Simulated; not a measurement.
What is wrong with this input? (MnGa$_{4}$)

Intended: MnGa$_{4}$, PBEsol, plane waves and PAW. The input:

```yaml
crystal:
  lattice:
    - [-2.77186439, 2.77186439, 2.77186439]
    - [2.77186439, -2.77186439, 2.77186439]
    - [2.77186439, 2.77186439, -2.77186439]
  atoms:
    - { symbol: Mn, position: [0.0, 0.0, 0.0], spin: 0.65 }
    - { symbol: Ga, position: [0.0, 0.0, 0.5] }
    - { symbol: Ga, position: [0.0, 0.5, 0.0] }
    - { symbol: Ga, position: [0.5, 0.0, 0.0] }
    - { symbol: Ga, position: [0.5, 0.5, 0.5] }
basis:
  ecutwfc: 420
kpoints:
  mp_grid: { grid: [10, 10, 10] }
hamiltonian:
  xc: optb88
scf:
  occupations: { method: gaussian, width: 0.1 }
output:
  forces: true
  stress: true
  eigenvalues: true
  populations: true
magnetization:
  spin_polarized: true
```

Command:

```bash
dft run input.yaml --threads 1 --pin off --max-ram 2560MiB --backend cpu --events-out ev --progress --plain --runs-dir out
```

From the log:

```text
Error: YAML parse error: error: line 17 column 7: hamiltonian.xc: unknown variant `optb88`, expected one of `lda`, `lda-pw`, `pw92`, `pbe`, `pbesol`, `rpbe`, `revpbe`, `blyp`, `pbe0`, `revpbe0`, `b3lyp`, `b3lyp5`, `hse06`, `wpbeh`, `hiss`, `lc_wpbe`, `cam_b3lyp`, `hf`, `r2scan`, `r2scanh`, `r2scan0`, `r2scan50`
  --> <input>:17:7
   |
15 |   mp_grid: { grid: [10, 10, 10] }
16 | hamiltonian:
17 |   xc: optb88
   |       ^ hamiltonian.xc: unknown variant `optb88`, expected one of `lda`, `lda-pw`, `pw92`, `pbe`, `pbesol`, `rpbe`, `revpbe`, `blyp`, `pbe0`, `revpbe0`, `b3lyp`, `b3lyp5`, `hse06`, `wpbeh`, `hiss`, `lc_wpbe`, `cam_b3lyp`, `hf`, `r2scan`, `r2scanh`, `r2scan0`, `r2scan50`
18 | scf:
19 |   occupations: { method: gaussian, width: 0.1 }
   |
```

Task: What is wrong, and how is it cured?

Result: The fault is a functional's name that the program doesn't know. The name isn't in the program's list. The cure is a listed name.

Mended input, as a difference (which also takes the starting moments of the reference run):

```diff
 crystal:
   atoms:
-    - { symbol: Mn, position: [0.0, 0.0, 0.0], spin: 0.65 }
+    - { symbol: Mn, position: [0.0, 0.0, 0.0], spin: 0.59 }
 hamiltonian:
-  xc: optb88
+  xc: pbesol
```

With the mended input the run converges and gives a pressure of -1.85 GPa, site moments (μB) Mn +0.59.

The mended run took 51 s on 1 thread of Intel(R) Xeon(R) Processor @ 2.50GHz (Skylake/Cascade Lake) (shared host), peak memory 0.57 GiB.